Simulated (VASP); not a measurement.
A run of VASP 6.6.1:

The input INCAR:

```
ALGO = Normal
EDIFF = 1E-6
ENCUT = 520
GGA = PE
ISIF = 2
ISMEAR = 0
LASPH = T
LCHARG = F
LREAL = F
LWAVE = F
NBANDS = 31
NELM = 100
PREC = Accurate
SIGMA = 0.1
```

The input KPOINTS:

```
k-points
0
Gamma
  6 6 4
```

Contents of POSCAR:

```
HfSO
1.0
    3.5765410000      0.0000000000      0.0000000000
    0.0000000000      3.5765410000      0.0000000000
    0.0000000000      0.0000000000      6.3631220000
Hf S O
2 2 2
Direct
    0.5000000000      0.0000000000      0.1964820000
    0.0000000000      0.5000000000      0.8035180000
    0.5000000000      0.0000000000      0.6273990000
    0.0000000000      0.5000000000      0.3726010000
    0.0000000000      0.0000000000      0.0000000000
    0.5000000000      0.5000000000      0.0000000000
```

Potentials or basis: VASP PAW PBE potentials, release 64 (Hf_pv, S, O).

Launch:

```bash
$ cat potpaw_PBE.64/Hf_pv/POTCAR potpaw_PBE.64/S/POTCAR potpaw_PBE.64/O/POTCAR > POTCAR
$ mpirun -np 1 vasp_std > vasp.out
```

Hardware: 1 thread of Intel(R) Xeon(R) 6975P-C (Granite Rapids), with other jobs on the host.

Task: Estimate the wall time of this run.

Result: It took 38 s on 1 thread of Intel(R) Xeon(R) 6975P-C (Granite Rapids), with other jobs on the host, peak memory 0.22 GiB. Counts: scf iterations 15, k points 30.
